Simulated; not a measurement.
Space group Pm-3m (No. 221). a = 3.619 Å, b = 3.619 Å, c = 3.619 Å, α = 90.00°, β = 90.00°, γ = 90.00°
```json
{"atom": "Ta", "site": "1a", "symmetry": "m-3m", "x": "0.0000", "y": "0.0000", "z": "0.0000"}
{"atom": "Co", "site": "3c", "symmetry": "4/mm.m", "x": "0.0000", "y": "0.5000", "z": "0.5000"}
```

Equation of state of this TaCo3 structure (not necessarily the ground state), with shape and atoms relaxed at each volume where symmetry leaves them free. It has no gap at any of these volumes. Computed with an electronic-structure code, DFT r2SCAN, scalar-relativistic, plane waves, PAW.

Plane waves to 500 eV, a k mesh through Γ of 12×12×12 on the computed 4-atom cell and Gaussian smearing (0.10 eV); collinear spin.

```tsv
V (Å³/atom)	E − E(largest V) (meV/atom)	P (GPa)
11.137	7.22	17.83
11.492	-21.34	8.20
11.848	-30.16	0.01
12.203	-22.19	-6.95
12.559	0.00	-12.83
```

**Question.** Fit a third-order Birch–Murnaghan equation to E(V).

**Answer.** V0 = 11.85 Å³/atom, B0 = 251 GPa, B0' = 4.5.

The state reached may not be the lowest one. Spin-orbit coupling is left out, which matters for the bands of heavy elements.

Cost: 5 runs of about 9.7 core-minutes in all, on Arm Neoverse V1 (shared hosts).